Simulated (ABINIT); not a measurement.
The system is SiC (Moissanite 3C).

```
Si C
1.0
     0.00000    2.17900    2.17900
     2.17900    0.00000    2.17900
     2.17900    2.17900    0.00000
Si C
1 1
Direct
  0.00000 0.00000 0.00000
  0.75000 0.75000 0.75000
```

```yaml
Program: ABINIT 10.8.3 (patched build)
Task: relaxation of cell and atoms
Functional: LDA
Potentials_or_basis: PseudoDojo NC SR LDA v0.4.1 standard
Cutoff: 1007 eV
k_mesh: 8 × 8 × 8
Occupations: fermi-dirac, width 0.05 eV
Spin: no spin polarisation
```

At the start: pressure -4.9 GPa; volume 10.35 Å³/atom.

Task: How do energy, volume and symmetry change on relaxing?

Result: Over 4 steps the energy falls by 3.5 meV/atom and the volume is 10.12 Å³/atom (-2.2 %); space group F-43m (No. 216, to 0.05 Å).

The path:
```csv
step,energy change (eV),largest force (eV/Å),pressure (GPa),volume (Å³)
1,0.0000,0.0000,-4.86,20.69
2,-0.0063,0.0000,-1.65,20.39
3,-0.0071,0.0000,0.06,20.23
4,-0.0071,0.0000,0.00,20.24
```

Final structure:
```
Si C
1.0
     0.00000    2.16296    2.16296
     2.16296    0.00000    2.16296
     2.16296    2.16296    0.00000
Si C
1 1
Direct
  0.00000 0.00000 0.00000
  0.75000 0.75000 0.75000
```

Time and hardware: the LDA cell relaxation behind this (2 atoms in its input) took 33 s (wall time) on one thread of Arm Neoverse V2. Launch command: `abinit run.abi > log 2>&1`. The host was shared with other jobs.
